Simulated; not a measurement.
## From barrier to diffusion: B in TiSi

Computed with DFT PBE, scalar-relativistic, plane waves, PAW. (420 eV cutoff, 4×4×4 k-mesh, shifted by half a step, Gaussian smearing of 0.10 eV, no spin polarisation)

Host crystal, relaxed:

```cif
data_structure
_symmetry_space_group_name_H-M 'P 1'
_symmetry_Int_Tables_number 1
_cell_length_a 6.5316
_cell_length_b 3.6497
_cell_length_c 5.0079
_cell_angle_alpha 90.000
_cell_angle_beta 90.000
_cell_angle_gamma 90.000
_cell_volume 119.38
loop_
_atom_site_label
_atom_site_type_symbol
_atom_site_fract_x
_atom_site_fract_y
_atom_site_fract_z
_atom_site_occupancy
Ti1 Ti 0.67614 0.25000 0.37112 1
Ti2 Ti 0.32386 0.75000 0.62888 1
Ti3 Ti 0.82386 0.75000 0.87112 1
Ti4 Ti 0.17614 0.25000 0.12888 1
Si1 Si 0.54415 0.25000 0.85419 1
Si2 Si 0.45585 0.75000 0.14581 1
Si3 Si 0.95585 0.75000 0.35419 1
Si4 Si 0.04415 0.25000 0.64581 1
```

In a supercell of 16 host sites, interstitial B hops to an equivalent place, moving 2.76 Å. Climbing-image nudged elastic band at fixed cell; the order of the saddle wasn't checked, and the small cell leaves errors of about a tenth of an eV.

| image | path (Å) | E − E(0) (eV) |
| --- | --- | --- |
| 0 | 0.00 | 0.000 |
| 1 | 0.56 | 0.433 |
| 2 | 1.12 | 1.288 |
| 3 | 1.68 | 1.838 |
| 4 | 2.24 | 1.288 |
| 5 | 2.80 | 0.433 |
| 6 | 3.36 | 0.000 |

Problem. What are the barriers forward and back, and what attempt frequency does the shape suggest?

Solution. Forward 1.84 eV, back 1.84 eV, the ends being level. For a sinusoidal profile E_b sin²(πx/l), with the B atom alone moving, ν = (1/l)√(E_b/2m) = 1.0×10¹³ s⁻¹, within an order of magnitude of the customary 10¹³ s⁻¹; a true prefactor needs the vibrations at the minimum and at the saddle.

Problem. With ν = 10¹³ s⁻¹, give the forward jump rate along this one path, the wait 1/k for that jump, the diffusivity D ≈ l²k and the distance √(Dt) covered in an hour at 300, 600 and 1000 K, taking the host as solid throughout.

Solution. k = ν exp(−E_b/k_BT):
```
T (K) k (1/s) wait (s) D (cm²/s)  √(Dt) in 1 h (nm)
  300  1.3×10⁻¹⁸  7.5×10¹⁷  1.0×10⁻³³           1.9×10⁻⁸
  600   3.6×10⁻³       275  2.8×10⁻¹⁸                1.0
 1000       5453  1.8×10⁻⁴  4.1×10⁻¹²               1221
```

D = l²k holds for six equivalent jumps in three dimensions (z l²k/6) and is a scale otherwise. Long-range transport needs a connected net of such jumps, and traps slow it. D is that of an interstitial already there. An error of 0.1 eV in the barrier changes k by a factor of 48 at 300 K and 3.2 at 1000 K.

Cost: 1 run of about 45 core-minutes, on Arm Neoverse V1 (shared hosts).